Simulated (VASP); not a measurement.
## CdGa2Se4 in VASP: convergence with SIGMA

Input of the first run (SIGMA 0.3 eV); the others differ in this setting and in those tied to it:

Contents of INCAR:

```
SYSTEM = CdGa2Se4
PREC = Accurate
ENCUT = 520
EDIFF = 1E-7
ISMEAR = 0
SIGMA = 0.3
LREAL = .False.
LASPH = .True.
NELM = 60
ALGO = Normal
ISIF = 2
LWAVE = .False.
LCHARG = .False.
GGA = PE
```

Contents of KPOINTS:

```
regular mesh
0
Gamma
  7 7 7
  0 0 0
```

POSCAR

```
CdGa2Se4
1.0
   -2.8715000000      2.8715000000      5.3650000000
    2.8715000000     -2.8715000000      5.3650000000
    2.8715000000      2.8715000000     -5.3650000000
Cd Se Ga
1 4 2
Direct
    0.0000000000      0.0000000000      0.0000000000
    0.1200000000      0.6100000000      0.9900000000
    0.8700000000      0.8800000000      0.4900000000
    0.6200000000      0.1300000000      0.0100000000
    0.3900000000      0.3800000000      0.5100000000
    0.5000000000      0.5000000000      0.0000000000
    0.7500000000      0.2500000000      0.5000000000
```

Potentials or basis: VASP PAW PBE potentials, release 64 (Cd, Se, Ga_d).

The run is started by

```sh
$ cat potpaw_PBE.64/Cd/POTCAR potpaw_PBE.64/Se/POTCAR potpaw_PBE.64/Ga_d/POTCAR > POTCAR
$ mpirun -np 1 vasp_std > vasp.out
```

Hardware: 1 thread of Intel(R) Xeon(R) Platinum 8488C (Sapphire Rapids) (shared host).

| SIGMA | energy less the tightest run, at zero smearing (meV/atom) | SCF cycles | CPU time (s) | peak memory (GiB) |
| --- | --- | --- | --- | --- |
| 0.3 eV | 0.00 | 16 | 380 | 0.55 |
| 0.2 eV | 0.00 | 16 | 340 | 0.55 |
| 0.15 eV | 0.00 | 16 | 390 | 0.55 |
| 0.1 eV | 0.00 | 16 | 390 | 0.55 |
| 0.05 eV | 0.00 | 16 | 340 | 0.55 |
| 0.02 eV | 0.00 | 16 | 330 | 0.55 |
| 0.01 eV | 0.00 | 16 | 470 | 0.55 |

Against the tightest run, the energy stays within 1 meV/atom from 0.3 eV on. The tightest run that finished is the yardstick and may itself not be fully converged.
